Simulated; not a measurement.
## TaTl3Se4: input, output and frames of a trajectory

Method: DFT PBEsol, scalar-relativistic, plane waves, PAW. The runs took a 420 eV cutoff, a Γ-centred 1×1×1 mesh and Fermi–Dirac smearing (0.069 eV). The mesh is coarse. Spin–orbit coupling is left out, which can shift energies with elements as heavy as these. No spin polarisation.

16 atoms, starting at 1.02 times the perfect crystal's volume (space group I-43m, the cell as given, not relaxed at this level); Langevin thermostat and barostat at 800 K (friction 0.005 fs⁻¹), target pressure 0 GPa; 79 steps of 3 fs. The run is short and not equilibrated. The steps keep the starting cell's plane waves.

The calculation finished and met its thresholds.

Command:
```bash
dft run input.yaml --threads 4 --pin off --max-ram 5120MiB --backend cpu --events-out ev --progress --plain --runs-dir out
```

Input:
```yaml
crystal:
  lattice:
    - [8.0198247992, 0.0, 0.0]
    - [0.0, 8.0198247992, 0.0]
    - [0.0, 0.0, 8.0198247992]
  atoms:
    - { symbol: Ta, position: [0.0, 0.0, 0.0] }
    - { symbol: Ta, position: [0.5, 0.5, 0.5] }
    - { symbol: Tl, position: [0.0, 0.5, 0.0] }
    - { symbol: Tl, position: [0.5, 0.0, 0.5] }
    - { symbol: Tl, position: [0.5, 0.0, 0.0] }
    - { symbol: Tl, position: [0.0, 0.5, 0.5] }
    - { symbol: Tl, position: [0.0, 0.0, 0.5] }
    - { symbol: Tl, position: [0.5, 0.5, 0.0] }
    - { symbol: Se, position: [0.325798795, 0.325798795, 0.325798795] }
    - { symbol: Se, position: [0.825798795, 0.825798795, 0.825798795] }
    - { symbol: Se, position: [0.174201205, 0.825798795, 0.174201205] }
    - { symbol: Se, position: [0.674201205, 0.325798795, 0.674201205] }
    - { symbol: Se, position: [0.825798795, 0.174201205, 0.174201205] }
    - { symbol: Se, position: [0.325798795, 0.674201205, 0.674201205] }
    - { symbol: Se, position: [0.174201205, 0.174201205, 0.825798795] }
    - { symbol: Se, position: [0.674201205, 0.674201205, 0.325798795] }
basis:
  ecutwfc: 420
kpoints:
  mp_grid: { grid: [1, 1, 1], shift: [0.0, 0.0, 0.0] }
hamiltonian:
  xc: pbesol
scf:
  occupations: { method: fermi_dirac, width: 0.0689 }
  lower_state_search: "off"
  convergence: { dr2_threshold: 1.0e-07 }
output:
  forces: true
  stress: true
md:
  timestep: 3.0
  n_steps: 79
  ensemble: npt_langevin
  temperature: 800.0
  initial_velocities: maxwell_boltzmann
  seed: 56949
  friction: 0.005
  pressure: 0.0
```

Output (its end):
```
...
--- Per-component energies (eV) ---
  E_band       = -3803.189036
  E_kinetic    = 3667.500732
  E_local      = -29869.434159  (includes V_loc(G=0)·N_el)
  E_nonlocal   = -2788.849708
  E_hartree    = 13669.852980
  E_xc         = -2630.563537
  E_vxc        = -2040.115699  (∫ρ·V_xc dr)
  E_paw        = -91581.962299  (= ΣΔE_a)
  E_vpaw       = -111.988183  (= ΣTr[D̂ρ^β])
  E_aug_tail   = -0.004273  (compensation charges beyond the density's cutoff)
  E_ewald      = -21264.260196
  E_core_change = 8.724487  (= ΣΔE_core)
  E_smearing   = -0.000002  (= −TS)
  E_closure    = -0.000000  (closes the sum)
  Σ components = -130788.995975   (vs F -130788.995975, Δ=0.00e0)
--- Forces (eV/Å), atoms counted from 1 ---
  atom   1  Ta     0.82850896    -0.26155388    -0.61694109
  atom   2  Ta     0.61482357    -0.79914571    -0.68139312
  atom   3  Tl    -0.61609993    -0.08361053     0.13367796
  atom   4  Tl     0.54558451    -0.07688246    -0.30070997
  atom   5  Tl     0.33635306     0.09077230     0.16248178
  atom   6  Tl    -0.05124250     0.16639726    -0.59232467
  atom   7  Tl    -0.34165057     0.14384123     0.03904677
  atom   8  Tl     0.63858062     0.16632072    -0.11152040
  atom   9  Se     0.69163122     0.71162830     0.79434206
  atom  10  Se     0.17008667     0.01011442     0.22121634
  atom  11  Se    -0.57273355     0.60887015    -0.19515738
  atom  12  Se    -1.17198859     0.03574540    -0.36252745
  atom  13  Se     0.17194407     0.06108520     0.13003093
  atom  14  Se     0.40241968    -0.23455476    -0.16922722
  atom  15  Se    -1.00759909    -0.07336223     0.80044843
  atom  16  Se    -0.63862896    -0.46566338     0.74856088
  max |Σ_I F_I| component: 1.08e-5 eV/Å
--- Stress (GPa, compression-positive) ---
       -0.909288      -0.089565      -0.596470
       -0.089565      -0.197972       0.602318
       -0.596470       0.602318      -0.923300
  P = ⅓ Tr σ = -0.6769 GPa (-6.769 kbar)
--- MD trajectory: 79 steps, t = 0.0 → 237.0 fs ---
  final state: T = 626.5 K   F+E_penalty+E_count = -130788.99520209 eV   E_kin = 1.295633 eV
  conserved energy: peak-to-peak 1.461e-3 eV (9.131e-5 eV/atom) over 237.0 fs
  cell: V = 488.0079 Å³ at the end; means of 80 rows, the approach among them: V = 495.1133 Å³, P_inst = 0.0706 GPa
  mean static stress (GPa): xx 0.5261  yy -0.5744  zz -0.4913  yz 0.1120  xz -0.1789  xy 0.1188
  the result is of one more SCF, on plane waves selected at the last cell: its energy does not rank with the rows'
```

Frames along the run (Å, eV/Å; dE is the potential energy from the first frame):

```xyz
16
Lattice="8.020 0.000 0.000 0.000 8.020 0.000 0.000 0.000 8.020" Properties=species:S:1:pos:R:3:forces:R:3 pbc="T T T" time_fs=0.00 dE_eV=0.0000 T_K=750
Ta    0.000    0.000    0.000    0.000    0.000    0.000
Ta    4.010    4.010    4.010    0.000    0.000    0.000
Tl    0.000    4.010    0.000    0.000    0.000    0.000
Tl    4.010    0.000    4.010    0.000    0.000    0.000
Tl    4.010    0.000    0.000    0.000    0.000    0.000
Tl    0.000    4.010    4.010    0.000    0.000    0.000
Tl    0.000    0.000    4.010    0.000    0.000    0.000
Tl    4.010    4.010    0.000    0.000    0.000    0.000
Se    2.613    2.613    2.613    0.479    0.479    0.479
Se    6.623    6.623    6.623    0.479    0.479    0.479
Se    1.397    6.623    1.397   -0.479    0.479   -0.479
Se    5.407    2.613    5.407   -0.479    0.479   -0.479
Se    6.623    1.397    1.397    0.479   -0.479   -0.479
Se    2.613    5.407    5.407    0.479   -0.479   -0.479
Se    1.397    1.397    6.623   -0.479   -0.479    0.479
Se    5.407    5.407    2.613   -0.479   -0.479    0.479
16
Lattice="8.012 0.000 0.000 0.000 8.012 0.000 0.000 0.000 8.012" Properties=species:S:1:pos:R:3:forces:R:3 pbc="T T T" time_fs=18.00 dE_eV=0.0641 T_K=613
Ta   -0.011   -0.001   -0.006   -0.050    0.463    0.204
Ta    4.053    4.024    4.040   -1.736    0.422   -1.596
Tl    0.055    3.999   -0.065   -0.049    0.002    0.105
Tl    3.976    0.001    3.992   -0.033    0.038   -0.057
Tl    4.066   -0.024   -0.040   -0.095    0.028    0.063
Tl   -0.002    4.008    4.089    0.093    0.032   -0.135
Tl   -0.003    0.001    4.039   -0.003    0.008   -0.097
Tl    4.013    3.964    0.016   -0.068    0.015    0.079
Se    2.574    2.635    2.656    0.747    0.553    0.629
Se    6.618    6.624    6.606    0.360    0.320    0.369
Se    1.350    6.636    1.407   -0.257    0.316   -0.452
Se    5.357    2.637    5.355    0.675   -0.524    0.619
Se    6.631    1.398    1.441    0.510   -0.536   -0.696
Se    2.621    5.428    5.334    0.297   -0.210    0.125
Se    1.361    1.419    6.590   -0.440   -0.576    0.504
Se    5.293    5.457    2.574    0.049   -0.352    0.335
16
Lattice="7.995 0.000 0.000 0.000 7.995 0.000 0.000 0.000 7.995" Properties=species:S:1:pos:R:3:forces:R:3 pbc="T T T" time_fs=36.00 dE_eV=0.0854 T_K=538
Ta   -0.015    0.009   -0.029   -0.690    0.440    0.329
Ta    4.040    4.043    4.042   -1.534   -0.122   -1.772
Tl    0.116    3.995   -0.128   -0.144    0.037    0.210
Tl    3.941   -0.008    3.963    0.008    0.120   -0.065
Tl    4.095   -0.045   -0.080   -0.123    0.063    0.110
Tl    0.003    4.015    4.158    0.065    0.019   -0.194
Tl    0.007   -0.007    4.044   -0.040    0.018   -0.151
Tl    4.007    3.917    0.043   -0.075    0.009    0.068
Se    2.574    2.654    2.713    0.344    0.260    0.299
Se    6.590    6.613    6.590    0.239    0.131    0.163
Se    1.300    6.662    1.371    0.365   -0.243    0.028
Se    5.313    2.637    5.341    1.054   -0.838    0.903
Se    6.663    1.387    1.447    0.216   -0.254   -0.515
Se    2.669    5.435    5.304   -0.399    0.418    0.818
Se    1.310    1.420    6.593    0.152   -0.145   -0.101
Se    5.186    5.453    2.542    0.562    0.089   -0.129
16
Lattice="7.973 0.000 0.000 0.000 7.973 0.000 0.000 0.000 7.973" Properties=species:S:1:pos:R:3:forces:R:3 pbc="T T T" time_fs=54.00 dE_eV=0.1392 T_K=451
Ta   -0.032    0.014   -0.068   -0.698    0.195    0.755
Ta    4.011    4.058    4.017    0.047   -0.696   -0.481
Tl    0.192    3.988   -0.183   -0.248    0.102    0.330
Tl    3.900   -0.018    3.949    0.080    0.200   -0.046
Tl    4.114   -0.073   -0.105   -0.158    0.108    0.142
Tl    0.026    4.021    4.205   -0.032   -0.019   -0.213
Tl    0.011   -0.015    4.045   -0.078    0.024   -0.199
Tl    3.987    3.890    0.071   -0.039   -0.036   -0.013
Se    2.593    2.660    2.791   -0.415   -0.319   -0.399
Se    6.575    6.566    6.581   -0.027   -0.152   -0.181
Se    1.281    6.674    1.335    0.651   -0.469    0.233
Se    5.314    2.592    5.347    0.428   -0.059    0.198
Se    6.680    1.372    1.423   -0.131    0.072   -0.233
Se    2.675    5.445    5.287   -0.669    0.642    1.053
Se    1.272    1.425    6.582    0.649    0.213   -0.666
Se    5.110    5.467    2.493    0.640    0.195   -0.279
16
Lattice="7.949 0.000 0.000 0.000 7.949 0.000 0.000 0.000 7.949" Properties=species:S:1:pos:R:3:forces:R:3 pbc="T T T" time_fs=72.00 dE_eV=0.2430 T_K=461
Ta   -0.052    0.017   -0.095   -0.641   -0.130    0.835
Ta    3.981    4.079    3.999    1.110   -0.593    0.599
Tl    0.268    3.985   -0.216   -0.319    0.133    0.396
Tl    3.862   -0.022    3.948    0.152    0.258   -0.044
Tl    4.129   -0.107   -0.122   -0.196    0.145    0.148
Tl    0.044    4.022    4.250   -0.119   -0.061   -0.235
Tl    0.017   -0.033    4.037   -0.111    0.013   -0.247
Tl    3.957    3.861    0.089    0.011   -0.100   -0.069
Se    2.595    2.647    2.863   -0.894   -0.622   -0.830
Se    6.559    6.501    6.533    0.024   -0.048   -0.045
Se    1.304    6.669    1.289    0.585   -0.372    0.209
Se    5.335    2.533    5.339   -0.215    0.728   -0.429
Se    6.660    1.357    1.423   -0.151    0.114   -0.218
Se    2.652    5.475    5.312   -0.325    0.266    0.694
Se    1.245    1.413    6.526    0.736    0.319   -0.745
Se    5.068    5.490    2.432    0.353   -0.050   -0.020
16
Lattice="7.926 0.000 0.000 0.000 7.926 0.000 0.000 0.000 7.926" Properties=species:S:1:pos:R:3:forces:R:3 pbc="T T T" time_fs=90.00 dE_eV=0.2975 T_K=572
Ta   -0.081    0.033   -0.099   -0.159   -0.652    0.599
Ta    3.980    4.085    3.998    0.761    0.001    0.574
Tl    0.331    3.990   -0.236   -0.335    0.131    0.422
Tl    3.821   -0.008    3.949    0.216    0.229   -0.081
Tl    4.122   -0.145   -0.141   -0.250    0.156    0.155
Tl    0.036    4.034    4.313   -0.091   -0.081   -0.312
Tl    0.030   -0.057    4.032   -0.124   -0.015   -0.303
Tl    3.923    3.822    0.105    0.048   -0.142   -0.066
Se    2.572    2.628    2.903   -0.736   -0.313   -0.686
Se    6.535    6.437    6.472    0.262    0.389    0.385
Se    1.340    6.632    1.243    0.122    0.076   -0.045
Se    5.346    2.503    5.293   -0.340    0.880   -0.480
Se    6.625    1.363    1.446   -0.014    0.036   -0.343
Se    2.638    5.512    5.371    0.320   -0.399    0.054
Se    1.260    1.386    6.462    0.356    0.170   -0.373
Se    5.052    5.508    2.364   -0.035   -0.467    0.500
16
Lattice="7.906 0.000 0.000 0.000 7.906 0.000 0.000 0.000 7.906" Properties=species:S:1:pos:R:3:forces:R:3 pbc="T T T" time_fs=108.00 dE_eV=0.4535 T_K=577
Ta   -0.105    0.059   -0.086    0.661   -0.953    0.159
Ta    4.000    4.116    4.002   -0.358   -0.748   -0.217
Tl    0.391    4.003   -0.241   -0.339    0.067    0.427
Tl    3.771    0.027    3.957    0.314    0.207   -0.123
Tl    4.111   -0.186   -0.144   -0.290    0.163    0.157
Tl    0.036    4.056    4.367   -0.014   -0.131   -0.409
Tl    0.048   -0.094    4.023   -0.125   -0.002   -0.323
Tl    3.880    3.764    0.116    0.100   -0.187   -0.038
Se    2.531    2.580    2.897    0.176    0.850    0.060
Se    6.532    6.386    6.438    0.337    0.747    0.715
Se    1.377    6.600    1.213   -0.335    0.463   -0.204
Se    5.361    2.508    5.247   -0.352    0.896   -0.425
Se    6.619    1.401    1.474    0.041   -0.025   -0.412
Se    2.658    5.533    5.435    0.657   -0.673   -0.319
Se    1.316    1.355    6.412   -0.250   -0.074    0.118
Se    5.047    5.508    2.298   -0.223   -0.600    0.835
16
Lattice="7.880 0.000 0.000 0.000 7.880 0.000 0.000 0.000 7.880" Properties=species:S:1:pos:R:3:forces:R:3 pbc="T T T" time_fs=129.00 dE_eV=0.7191 T_K=524
Ta   -0.094    0.091   -0.058    0.391   -1.030   -0.287
Ta    4.018    4.135    4.013   -1.077   -1.004   -1.422
Tl    0.459    4.012   -0.236   -0.413    0.010    0.409
Tl    3.733    0.082    3.981    0.441    0.089   -0.168
Tl    4.079   -0.238   -0.148   -0.216    0.180    0.165
Tl    0.041    4.060    4.408    0.059   -0.151   -0.540
Tl    0.074   -0.135    4.006   -0.170    0.013   -0.355
Tl    3.824    3.690    0.128    0.212   -0.212    0.024
Se    2.505    2.527    2.882    0.588    1.611    0.465
Se    6.523    6.356    6.407    0.496    1.058    1.054
Se    1.405    6.581    1.177   -0.366    0.492    0.021
Se    5.363    2.541    5.164    0.028    0.418    0.080
Se    6.592    1.462    1.499    0.342   -0.277   -0.633
Se    2.701    5.514    5.481    0.599   -0.537   -0.289
Se    1.361    1.305    6.353   -0.516   -0.019    0.372
Se    5.064    5.471    2.233   -0.396   -0.641    1.104
16
Lattice="7.859 0.000 0.000 0.000 7.859 0.000 0.000 0.000 7.859" Properties=species:S:1:pos:R:3:forces:R:3 pbc="T T T" time_fs=147.00 dE_eV=0.6166 T_K=543
Ta   -0.066    0.103   -0.061    0.006   -0.717    0.275
Ta    4.006    4.131    4.009   -0.798   -0.482   -1.888
Tl    0.523    4.019   -0.225   -0.499   -0.012    0.396
Tl    3.702    0.121    4.002    0.515    0.033   -0.211
Tl    4.064   -0.259   -0.147   -0.157    0.195    0.224
Tl    0.059    4.043    4.419    0.089   -0.084   -0.616
Tl    0.090   -0.181    3.981   -0.213    0.035   -0.366
Tl    3.792    3.594    0.140    0.376   -0.113    0.058
Se    2.519    2.572    2.873    0.121    1.144    0.292
Se    6.525    6.357    6.449    0.340    0.815    0.741
Se    1.415    6.575    1.174   -0.192    0.368    0.196
Se    5.387    2.608    5.104    0.419   -0.368    0.610
Se    6.561    1.485    1.503    0.583   -0.482   -0.870
Se    2.745    5.489    5.484    0.169   -0.138    0.138
Se    1.399    1.261    6.326   -0.380    0.235    0.158
Se    5.088    5.410    2.238   -0.380   -0.428    0.864
16
Lattice="7.844 0.000 0.000 0.000 7.844 0.000 0.000 0.000 7.844" Properties=species:S:1:pos:R:3:forces:R:3 pbc="T T T" time_fs=165.00 dE_eV=0.5350 T_K=619
Ta   -0.034    0.100   -0.070   -0.312   -0.311    1.051
Ta    3.987    4.122    3.967   -0.131   -0.154   -0.256
Tl    0.595    4.022   -0.223   -0.571    0.010    0.427
Tl    3.669    0.143    4.017    0.549    0.018   -0.213
Tl    4.048   -0.276   -0.133   -0.089    0.206    0.248
Tl    0.072    4.025    4.444    0.085   -0.009   -0.683
Tl    0.096   -0.229    3.951   -0.259    0.083   -0.318
Tl    3.777    3.487    0.151    0.532    0.002   -0.007
Se    2.536    2.640    2.891   -0.834    0.029   -0.385
Se    6.546    6.366    6.516   -0.103    0.201    0.146
Se    1.415    6.594    1.205    0.135    0.047    0.385
Se    5.421    2.663    5.091    0.298   -0.644    0.616
Se    6.547    1.470    1.480    0.535   -0.404   -0.824
Se    2.774    5.472    5.482   -0.039    0.051    0.280
Se    1.412    1.225    6.316    0.076    0.619   -0.335
Se    5.087    5.347    2.290    0.128    0.255   -0.134
16
Lattice="7.840 0.000 0.000 0.000 7.840 0.000 0.000 0.000 7.840" Properties=species:S:1:pos:R:3:forces:R:3 pbc="T T T" time_fs=183.00 dE_eV=0.6691 T_K=478
Ta    0.001    0.096   -0.063    0.037   -0.185    1.143
Ta    3.977    4.117    3.936    0.280   -0.231    1.568
Tl    0.658    4.037   -0.207   -0.614    0.045    0.422
Tl    3.621    0.164    4.036    0.588    0.008   -0.211
Tl    4.040   -0.286   -0.116   -0.023    0.196    0.243
Tl    0.081    4.001    4.479    0.168    0.131   -0.732
Tl    0.095   -0.254    3.937   -0.292    0.109   -0.229
Tl    3.779    3.388    0.151    0.629    0.077   -0.074
Se    2.519    2.684    2.889   -1.308   -0.643   -0.763
Se    6.578    6.391    6.584   -0.612   -0.516   -0.429
Se    1.425    6.614    1.252    0.373   -0.186    0.547
Se    5.486    2.705    5.103   -0.343   -0.581    0.307
Se    6.553    1.433    1.404    0.035    0.126   -0.214
Se    2.780    5.478    5.485    0.042   -0.082    0.110
Se    1.429    1.210    6.322    0.400    0.875   -0.667
Se    5.101    5.309    2.341    0.640    0.856   -1.020
16
Lattice="7.848 0.000 0.000 0.000 7.848 0.000 0.000 0.000 7.848" Properties=species:S:1:pos:R:3:forces:R:3 pbc="T T T" time_fs=201.00 dE_eV=0.6973 T_K=522
Ta    0.039    0.082   -0.036    1.040   -0.308    0.471
Ta    3.965    4.122    3.938    0.844   -0.989    1.129
Tl    0.713    4.058   -0.178   -0.630    0.032    0.357
Tl    3.599    0.187    4.061    0.609    0.005   -0.214
Tl    4.038   -0.301   -0.098    0.073    0.181    0.234
Tl    0.107    3.987    4.509    0.205    0.230   -0.724
Tl    0.090   -0.270    3.928   -0.285    0.127   -0.134
Tl    3.803    3.316    0.158    0.665    0.086   -0.098
Se    2.469    2.671    2.852   -0.591   -0.014   -0.252
Se    6.615    6.425    6.635   -0.880   -0.951   -0.732
Se    1.463    6.607    1.299    0.285   -0.125    0.540
Se    5.565    2.703    5.122   -1.234   -0.138   -0.172
Se    6.564    1.394    1.316   -0.590    0.767    0.565
Se    2.800    5.481    5.506    0.076   -0.131    0.042
Se    1.480    1.198    6.338    0.196    0.744   -0.505
Se    5.152    5.305    2.345    0.216    0.485   -0.508
16
Lattice="7.860 0.000 0.000 0.000 7.860 0.000 0.000 0.000 7.860" Properties=species:S:1:pos:R:3:forces:R:3 pbc="T T T" time_fs=219.00 dE_eV=0.7635 T_K=618
Ta    0.081    0.066    0.013    1.746   -0.869   -0.860
Ta    3.971    4.118    3.958    1.203   -1.162    0.067
Tl    0.775    4.079   -0.130   -0.618   -0.004    0.254
Tl    3.611    0.206    4.084    0.576    0.000   -0.251
Tl    4.035   -0.310   -0.080    0.207    0.144    0.187
Tl    0.140    3.994    4.539    0.138    0.265   -0.698
Tl    0.085   -0.279    3.916   -0.295    0.114   -0.023
Tl    3.850    3.258    0.163    0.644    0.103   -0.096
Se    2.398    2.672    2.807    0.288    0.571    0.359
Se    6.637    6.422    6.662   -0.367   -0.453   -0.228
Se    1.540    6.586    1.367   -0.209    0.301    0.241
Se    5.621    2.694    5.162   -1.706    0.155   -0.493
Se    6.559    1.397    1.238   -0.800    1.001    0.897
Se    2.797    5.467    5.526    0.278   -0.203   -0.111
Se    1.564    1.169    6.320   -0.566    0.264    0.309
Se    5.242    5.319    2.339   -0.519   -0.227    0.446
16
Lattice="7.873 0.000 0.000 0.000 7.873 0.000 0.000 0.000 7.873" Properties=species:S:1:pos:R:3:forces:R:3 pbc="T T T" time_fs=237.00 dE_eV=0.7161 T_K=626
Ta    0.140    0.027    0.023    0.829   -0.262   -0.617
Ta    4.008    4.088    3.990    0.615   -0.799   -0.681
Tl    0.845    4.115   -0.075   -0.616   -0.084    0.134
Tl    3.625    0.235    4.096    0.546   -0.077   -0.301
Tl    4.034   -0.305   -0.067    0.336    0.091    0.162
Tl    0.179    4.013    4.552   -0.051    0.166   -0.592
Tl    0.078   -0.290    3.897   -0.342    0.144    0.039
Tl    3.906    3.212    0.199    0.639    0.166   -0.112
Se    2.364    2.689    2.752    0.692    0.712    0.794
Se    6.646    6.409    6.672    0.170    0.010    0.221
Se    1.605    6.575    1.449   -0.573    0.609   -0.195
Se    5.592    2.667    5.175   -1.172    0.036   -0.363
Se    6.559    1.436    1.208    0.172    0.061    0.130
Se    2.820    5.447    5.547    0.402   -0.235   -0.169
Se    1.638    1.138    6.301   -1.008   -0.073    0.800
Se    5.300    5.311    2.368   -0.639   -0.466    0.749
```

Wall-clock times with 16 atoms in the input: PBEsol single point, 1.6 s; PBEsol dynamics run, 1.7 min. They ran on 4 threads (processor not recorded). The times give a sense of scale, and aren't a controlled comparison. The program was a development build.
